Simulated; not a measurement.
Crystal: YN.

```xyz
2
Lattice="0.0000 2.6480 2.6480 2.6480 0.0000 2.6480 2.6480 2.6480 0.0000" Properties=species:S:1:pos:R:3 pbc="T T T"
Y     0.0000    0.0000    0.0000
N     1.3240    1.3240    1.3240
```

The cell comes from a database or a generator and needn't be the stable form of this composition.

Base run:

- Program: an electronic-structure code
- Functional: HSE06 form with a typed share of exact exchange
- Potentials or basis: built-in PAW
- Cutoff: 420 eV (not typed: the program's choice for these potentials)
- k mesh: 5 × 5 × 5
- Occupations: fermi-dirac, width 0.05 eV
- Spin: no spin polarisation

Its results: band gap on the k mesh 2.43 eV, indirect (least direct gap 2.69 eV); pressure -1.4 GPa.

Task: After a change of settings the same cell gave: band gap on the k mesh 3.91 eV, indirect (least direct gap 4.27 eV); pressure -3.7 GPa. Which change was it?
A. share of exact exchange from 0.05 to 0.5
B. share of exact exchange from 0.05 to 0.2
C. share of exact exchange from 0.05 to 0.4
D. share of exact exchange from 0.05 to 0.1

Result: C.

Caveats: odd divisions of the mesh miss points on the zone boundary, where band edges often lie, so the gap on the mesh can be too wide; the PAW data sets come from PBE, with cores solved anew for the run's functional, which leaves a small shift of forces and pressure; the thresholds are loose for stress.

Cost: 8 timed runs behind this (inputs of 2 atoms) took 16 to 23 s of wall time each (median 16 s), on 2 threads of Intel Xeon at 2.7 GHz. Launch command: `dft run input.yaml --threads 2 --pin off --max-ram 5632MiB --backend cpu --events-out ev --progress --plain --runs-dir out`. The hosts were shared, so the times are rough. The program was a development build.
